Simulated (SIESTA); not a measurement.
ThP:

```
Th P
1.0
     0.00000    2.91200    2.91200
     2.91200    0.00000    2.91200
     2.91200    2.91200    0.00000
Th P
1 1
Cartesian
  2.9120 2.9120 2.9120
  0.0000 0.0000 0.0000
```

- Program: SIESTA 5.4.2
- Task: relaxation of cell and atoms
- Functional: PBE
- Potentials or basis: PseudoDojo 0.4 standard with unnamed-code NC actinides (PBE files)
- Basis: DZP (energy shift 0.003 Ry; two zetas on semicore shells)
- Grid cutoff: 800 Ry
- Energy shift: 0.003 Ry
- k mesh: 6 × 6 × 6
- Occupations: fermi-dirac, width 0.05 eV
- Spin: no spin polarisation

At the start: pressure 7.7 GPa; volume 24.69 Å³/atom.

Problem. Where does the relaxation end?

Solution. Over 6 steps the energy falls by 41.7 meV/atom and the volume is 26.62 Å³/atom (+7.8 %); space group Fm-3m (No. 225, to 0.05 Å).

The path:
```
step  energy change (eV)  largest force (eV/Å)  pressure (GPa)  volume (Å³)
   1              0.0000                0.0000            7.75        49.39
   2             -0.0607                0.0000            3.44        51.12
   3             -0.0796                0.0000           -1.51        53.97
   4             -0.0833                0.0000            0.29        53.05
   5             -0.0365                0.0000           -4.52        56.22
   6             -0.0835                0.0000           -0.01        53.23
```

Final structure:
```xyz
2
Lattice="0.0010 2.9862 2.9862 2.9862 0.0010 2.9862 2.9862 2.9862 0.0010" Properties=species:S:1:pos:R:3 pbc="T T T"
Th    2.9867    2.9867    2.9867
P     0.0000    0.0000    0.0000
```

Caveat: short orbitals over semicore shells can move pressures by several GPa; the basis of atomic orbitals isn't converged, which shifts pressures, moduli and gaps.

The PBE cell relaxation behind this (2 atoms in its input) needed 6.5 min of wall time on one thread of Arm Neoverse V1. The command was `siesta ThP.fdf > ThP.out 2>&1`. The host was shared with other jobs, which can slow a run.
